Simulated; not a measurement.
## LuAl3: levels along high-symmetry lines

```
Lu Al
1.0
     4.16854    0.00000    0.00000
     0.00000    4.16854    0.00000
     0.00000    0.00000    4.16854
Lu Al
1 3
Direct
  0.00000 0.00000 0.00000
  0.00000 0.50000 0.50000
  0.50000 0.50000 0.00000
  0.50000 0.00000 0.50000
```

Atom numbers follow the list: Lu1, Al2, Al3, Al4.

The conventional cell has a = 4.169 Å, b = 4.169 Å, c = 4.169 Å, α = 90.00°, β = 90.00°, γ = 90.00°. Around Lu (atom 1) lie 12 Al at 2.95 Å. Al (atom 2) is surrounded by 4 Lu at 2.95 Å and 8 Al at 2.95 Å.

Structure from Materials Project entry mp-2805 (possibly hypothetical), not relaxed further.

No spin–orbit coupling, which matters for the heavy atoms here.

Method: DFT, PBEsol, all-electron LAPW, scalar-relativistic.

Sampling and basis: a Γ-centred 10×10×10 k mesh, Fermi–Dirac smearing of 0.05 eV, basis error target 1 meV/atom, no spin polarisation.

Points in fractions of the reciprocal vectors of this cell: Γ (0, 0, 0), X (0, 0.5, 0), M (0.5, 0.5, 0), R (0.5, 0.5, 0.5). The path joins them by straight lines in the order Γ–X–M–Γ–R–X–R–M; legs that retrace an earlier one aren't tabulated. Energies are in eV from the Fermi level.

(1) Is there a gap?

(2) List the levels between -20 and 3.5 eV at the symmetry points.

## Answers

(1) none: bands cross the Fermi level, a metal.

(2) 
Γ: -9.92, -4.55 (×6), -4.52, -2.89 (×2), -1.57 (×3), 1.05, 1.85 (×3)
X: -7.79, -7.41, -4.58, -4.55 (×2), -4.55, -4.53, -4.52 (×2), -1.82 (×2), -1.66, 0.50, 1.21 (×2), 1.54, 2.42, 2.77
M: -6.69, -5.37 (×2), -4.61, -4.54 (×3), -4.53, -4.52, -4.51 (×2), -0.61 (×2), 1.17, 1.52, 2.61, 3.28 (×2)
R: -4.95 (×3), -4.77, -4.54 (×3), -4.53 (×3), -4.02, -2.55 (×3), 0.33

Time and hardware: the run behind this (4 atoms in its input) needed 42 s of wall time on one thread (processor not recorded). The program was a development build.
